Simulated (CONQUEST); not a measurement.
# RbAu: single point with PBEsol

RbAu:

```
Au Rb
1.0
     4.09800    0.00000    0.00000
     0.00000    4.09800    0.00000
     0.00000    0.00000    4.09800
Au Rb
1 1
Direct
  0.00000 0.00000 0.00000
  0.50000 0.50000 0.50000
```

```json
{
  "Program": "CONQUEST 1.3",
  "Task": "single point",
  "Functional": "PBEsol",
  "Potentials or basis": "PseudoDojo NC LDA, DZP, grid cutoff 100 Ha",
  "k mesh": "6 × 6 × 6",
  "Occupations": "fermi-dirac, width 0.1 eV",
  "Spin": "no spin polarisation",
  "Solver": "diagonalisation",
  "SCF tolerance": "1e-06"
}
```

| Item | Value |
| --- | --- |
| Pressure | -0.8 GPa |
| Band gap on the k mesh | none (metal or under the smearing width) |
| Mulliken charges | Au -0.28; Rb +0.28 e |

It took 120 s on 1 thread of Intel(R) Xeon(R) Platinum 8175M CPU @ 2.50GHz (Skylake/Cascade Lake) (shared host), peak memory 0.56 GiB.

Caveat: the potentials were made for another functional, which shifts forces and pressure; Mulliken charges move with the basis; the basis of atomic orbitals isn't converged, which shifts pressures, moduli and gaps. Spin-orbit coupling is left out, which matters for the levels of Au.
